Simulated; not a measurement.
## YIn: a sublattice moved along a line

The calculation used an electronic-structure code, DFT PBEsol, scalar-relativistic, plane waves, PAW. The runs took a 420 eV cutoff, a Γ-centred 12×12×12 mesh and Gaussian smearing (0.15 eV). No spin polarisation. Energies are free energies at this smearing, counted from the undisturbed cell; pressure is positive in compression.

The starting cell (as given, not relaxed at this level; it stands at -4.4 GPa, and it needn't be the usual structure):

```yaml
crystal:
  lattice:
    - [3.81000, 0.00000, 0.00000]
    - [0.00000, 3.81000, 0.00000]
    - [0.00000, 0.00000, 3.81000]
  atoms:
    - { symbol: Y, position: [0.50000, 0.50000, 0.50000] }
    - { symbol: In, position: [0.00000, 0.00000, 0.00000] }
```

Every In atom is moved by x along the Cartesian unit vector (-0.577, -0.577, -0.577); the cell and all other atoms stay fixed. The cell is metallic on the mesh throughout.

```csv
x (Å),ΔE (meV/cell),force along x on the moved atoms (eV/Å),pressure (GPa)
-0.3000,113.6,0.82,-3.2
-0.1500,26.8,0.36,-4.1
0.0000,0.0,0.00,-4.4
0.0375,1.6,-0.09,-4.4
0.0750,6.6,-0.18,-4.3
0.1125,14.9,-0.27,-4.2
0.1875,42.3,-0.47,-3.9
0.2250,61.8,-0.57,-3.7
0.2625,85.4,-0.69,-3.5
```

By symmetry 0.3000 repeats -0.3000, -0.2250 repeats 0.2250, 0.1500 repeats -0.1500, -0.0750 repeats 0.0750 in energy, with the opposite slope along the path.

Cost: 7 of the runs behind this (PBEsol single point; inputs of 2 atoms) took 4 to 15 s of wall time each (median 15 s), on one thread of Arm Neoverse V1. Launch command: `dft run input.yaml --threads 1 --pin off --max-ram 2560MiB --backend cpu --events-out ev --progress --plain --runs-dir out`. The hosts were shared, so the times are rough. The program was a development build.
